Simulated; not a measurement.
Runs of the program on CuNiAu. Symmetry: P3m1, No. 156, trigonal system. Conventional cell: a = 2.746 Å, b = 2.746 Å, c = 6.341 Å, α = 90.00°, β = 90.00°, γ = 120.00°. Au (site symmetry 3m) has 3 Ni at 2.71 Å and 3 Cu at 2.74 Å and 6 Au at 2.75 Å as nearest neighbours. Around Cu (site symmetry 3m) lie 3 Ni at 2.48 Å and 3 Au at 2.74 Å and 6 Cu at 2.75 Å. Ni (site symmetry 3m) is surrounded by 3 Cu at 2.48 Å and 3 Au at 2.71 Å and 6 Ni at 2.75 Å. The cell comes from a database or a generator and needn't be the stable form of this composition.

```csv
task,level,cutoff (eV),basis error allowed,pressure (GPa),moment (μB),largest force (eV/Å)
band structure,PBE,292,0.002 eV/atom,1.1,0.00,0.03
band structure,LDA,292,0.002 eV/atom,-12.6,0.00,(a)
single point,PBEsol,315,0.001 eV/atom,-7.2,0.00,0.04
band structure,PBEsol,292,0.002 eV/atom,-7.2,0.00,0.04
```

Alike in all rows: potentials or basis all-electron LAPW, scalar-relativistic; spin collinear, ferromagnetic start; cell as given; k mesh 11 × 11 × 4; smearing fermi-dirac 0.05 eV.

Problem. Estimate the missing entries.

Solution. (a) 0.05.

Not every run made on this cell is shown here.

Wall time of the runs with 3 atoms in the input: LDA band structure, 20 s; PBEsol band structure, 21 s; PBE band structure, 21 s; PBEsol single point, 86 s. They ran on 4 threads of AMD EPYC 9R45 (Zen 5) or Arm Neoverse V1. This isn't a like-for-like benchmark. The hosts were shared with other jobs. The program was a development build.
